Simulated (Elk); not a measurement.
## SnSe₂: band gap against volume per atom

All results are calculated (Elk 11.2.3 patched). All-electron APW+lo DFT of a crystal at fixed atoms; Kohn-Sham levels at symmetry points; band -1 is the highest filled and +1 the lowest empty one at that point, spin up along a +z start moment, with the sphere and l that carry most of the state.

Cell of the first row (space group P-3m1, No. 164):
```
SnSe2
1.0
      3.7635     0.0000     0.0000
     -1.8817     3.2593     0.0000
      0.0000     0.0000     6.3535
Sn Se
1 2
Direct
  0.00000 0.00000 0.00000
  0.66667 0.33333 0.75710
  0.33333 0.66667 0.24290
```

Settings of every row: method all-electron APW+lo; functional PBE; relativity scalar; k mesh 7x7x4; filling fermi-dirac; smearing width 0.0272 eV; radius times cutoff 8; density cutoff 16 1/bohr; wave l max 10; potential l max 7; inner l max 3; radial mesh scale 2; empty states per atom 8; radial step 4; loop limit 120; point nuclei yes; added local orbitals none.

Atom:
| element | start moment (sign of the seed field) | sphere radius (Å) |
| --- | --- | --- |
| Sn | 0 | 1.3018 |
| Se | 0 | 1.2012 |
| Se | 0 | 1.2012 |

Limits: a layered crystal: even scaling strains the bonds within the layers, so this curve is stiffer than the crystal under pressure; semilocal functionals tend to give too small a gap; no spin-orbit coupling, which shifts gaps with heavier elements (SnSe2); the cell comes from a prototype or a list of computed structures and needn't be the stable phase.

| row | volume per atom (Å³) | band gap (eV) | smallest direct gap on path (eV) |
| --- | --- | --- | --- |
| 1 | 25.978 | ? | ? |
| 2 | 26.53 | 0.81 | 1.343 |
| 3 | 27.083 | 0.779 | 1.294 |
| 4 | 27.359 | 0.763 | 1.27 |
| 5 | 27.636 | 0.748 | 1.247 |
| 6 | 27.912 | 0.732 | 1.223 |
| 7 | 28.188 | 0.717 | 1.181 |
| 8 | 28.741 | 0.688 | 1.102 |
| 9 | 29.294 | 0.659 | 1.028 |

Question: what band gap should row 1 give?

Worked fit of band gap. Take t = volume per atom − 28, in Å³. The shown rows have t = -1.47, -0.917, -0.641, -0.364, -0.088, 0.188, 0.741, 1.294. Least squares give band gap = 0.7276 − 0.05453 × t + 0.00116 × t² eV; a straight line predicts inner rows, each left out in turn, worse (root mean square 0.00086 against 0.00044 eV). All shown rows lie on it to the printed digit. The withheld row has t = -2.022, so the fit gives 0.7276 − 0.05453 × (-2.022) + 0.00116 × (-2.022)² = 0.843 eV.

The calculation gave 0.842 eV. The fit lies 0.001 eV (0.55 % of the column's range) above it, one unit of the last digit. This row lies beyond the range of the fit.

The other values of row 1: smallest direct gap on path 1.393 eV.

Time and hardware: 9 timed runs behind this (inputs of 3 atoms) took 40 s to 3.8 min of wall time each (median 1.7 min), on one thread of Arm Neoverse N1 or Intel Xeon 6975P-C (Granite Rapids). Launch command: `OMP_NUM_THREADS=1 elk`. The hosts were shared with other jobs, which can slow a run.
